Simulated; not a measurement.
# CsI: energy along a strain

CsI, Pm-3m, a = 4.567 Å (as given, not relaxed at this level: 0.8 GPa). The program: PBE, PAW, 420 eV, Γ-centred 6×6×6 mesh on 2 atoms, Gaussian smearing 0.05 eV; no spin polarisation. Cell vectors (Å): 4.567 0.000 0.000; 0.000 4.567 0.000; 0.000 0.000 4.567. The cell is strained by x per cent times the pattern (0 0 1 0 0 0) in the order xx yy zz yz xz xy (engineering shears), with fractional coordinates held. y is the free energy over the start, V0 = 47.619 Å³/atom. Points with a strain past 8.5 % were computed too (3) and aren't used here.

```tsv
x (%)	y (meV/atom)
-7.50	41.04
-5.00	21.48
-2.50	8.06
0.00	0.00
2.50	?
5.00	-2.37
7.50	2.43
```

Problem. Fit y = c1 x + c2 x² + c3 x³ to the other rows, get the stiffness along the pattern, and predict the missing energy.

Solution. Least squares on the rows shown. y = −2.2304 x + 0.38569 x² − 0.0061139 x³. The clamped-ion stiffness p·C·p = 2 × 3.857 eV × 160.2 / 47.619 Å³ = 26 GPa, which is C33 in these axes (C11 of the cubic crystal) (second derivative at the start, which stands under stress). At x = 2.50 the fit asked for gives -3.26 meV/atom. The run gave -3.32 meV/atom, so the fit is 0.06 meV/atom too high, within the rms miss on the fitted rows (0.06 meV/atom).

Run times: 10 of the runs behind this (PBE single point; inputs of 2 atoms) needed 2.5 to 4 s of wall time each (median 3 s), on one thread of Arm Neoverse V2. Launch command: `dft run input.yaml --threads 1 --pin off --max-ram 2560MiB --backend cpu --events-out ev --progress --plain --runs-dir out`. The hosts were shared with other jobs. The program was a development build.
